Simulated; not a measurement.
## YAu: the change of pressure and energy less free atoms with volume scale

All results are calculated. Periodic Kohn-Sham DFT of a crystal at fixed atoms, scaled to volume_scale times the given cell; pressure positive in compression, energy less spherical unpolarised free atoms, largest_vzz the field gradient of largest size among the nuclei.

The cell before it is scaled or strained (space group Pm-3m, No. 221):
```
cell vectors (Å)
   3.5590     0.0000     0.0000
   0.0000     3.5590     0.0000
   0.0000     0.0000     3.5590
atoms (fractions of the cell vectors)
Y   0.50000  0.50000  0.50000
Au  0.00000  0.00000  0.00000
```

Settings of every row: method all-electron LAPW; functional PBE; relativity scalar; k mesh 10x10x10; filling fermi-dirac; smearing width 0.05 eV; basis error target 1 meV/atom; nucleus gaussian.

Atom start moment: 0 on all atoms.

Limits: no spin-orbit coupling on heavy atoms.

| row | volume scale | V (Å³/atom) | pressure (GPa) | energy less free atoms (eV/atom) |
| --- | --- | --- | --- | --- |
| 1 | 0.9405 | 21.199 | 10.982 | -4.7134 |
| 2 | 0.97 | 21.864 | 7.147 | -4.7508 |
| 3 | 1 | 22.54 | ? | ? |
| 4 | 1.03 | 23.216 | 0.956 | -4.7836 |
| 5 | 1.06 | 23.892 | -1.481 | -4.7824 |

Question: what pressure and energy less free atoms should row 3 give?

Worked fit of pressure. Take u = (V_r/V)^(2/3) − 1 with V_r = 22.54 Å³ an atom, which is twice the finite (Eulerian) strain; such expansions in the strain, on which the Birch-Murnaghan equation of state is built, carry the rest volume and the bulk modulus. The shown rows have u = 0.04174, 0.02051, -0.01951, -0.03809. Least squares give pressure = 3.8083 + 154.544 × u + 413.66 × u² GPa; a straight line predicts inner rows, each left out in turn, worse (root mean square 0.38 against 0.013 GPa). The rows lie off it by 0.002, -0.005, 0.005, -0.003 (root mean square 0.004 GPa). The pressure vanishes at u = -0.0265, or V = 23.47 Å³ an atom, and there the bulk modulus at fixed shape and fractions is B = −V dP/dV = (2/3)(1 + u) dP/du = 86.1 GPa. The withheld row has u = 0, so the fit gives 3.8083 + 154.544 × (0) + 413.66 × (0)² = 3.808 GPa.

The calculation gave 3.809 GPa. The fit lies 0.001 GPa (0.008 % of the column's range) below it, one unit of the last digit.

Worked fit of energy less free atoms. Take u = (V_r/V)^(2/3) − 1 with V_r = 22.54 Å³ an atom, which is twice the finite (Eulerian) strain; such expansions in the strain, on which the Birch-Murnaghan equation of state is built, carry the rest volume and the bulk modulus. The shown rows have u = 0.04174, 0.02051, -0.01951, -0.03809. Least squares give energy less free atoms = −4.77372 + 0.8078 × u + 15.249 × u² eV/atom; a straight line predicts inner rows, each left out in turn, worse (root mean square 0.014 against 0.00017 eV/atom). The rows lie off it by 0.0000, -0.0001, 0.0001, 0.0000. Its lowest point lies at u = -0.0265, or V = 23.47 Å³ an atom, and the curvature there gives the bulk modulus at fixed shape and fractions, B = (4/9)(1 + u)² E″(u)/V = 87.7 GPa. The withheld row has u = 0, so the fit gives −4.77372 + 0.8078 × (0) + 15.249 × (0)² = -4.7737 eV/atom.

The calculation gave -4.7738 eV/atom. The fit lies 0.0001 eV/atom (0.14 % of the column's range) above it, one unit of the last digit.

Timing: 5 timed runs behind this (inputs of 2 atoms) took 18 to 33 s of wall time each (median 22 s), on one thread (processor not recorded). Launch command: `dft run input.yaml --threads 1 --pin off --max-ram 2048MiB --backend cpu --events-out ev --progress --plain --runs-dir out`. The program was a development build.
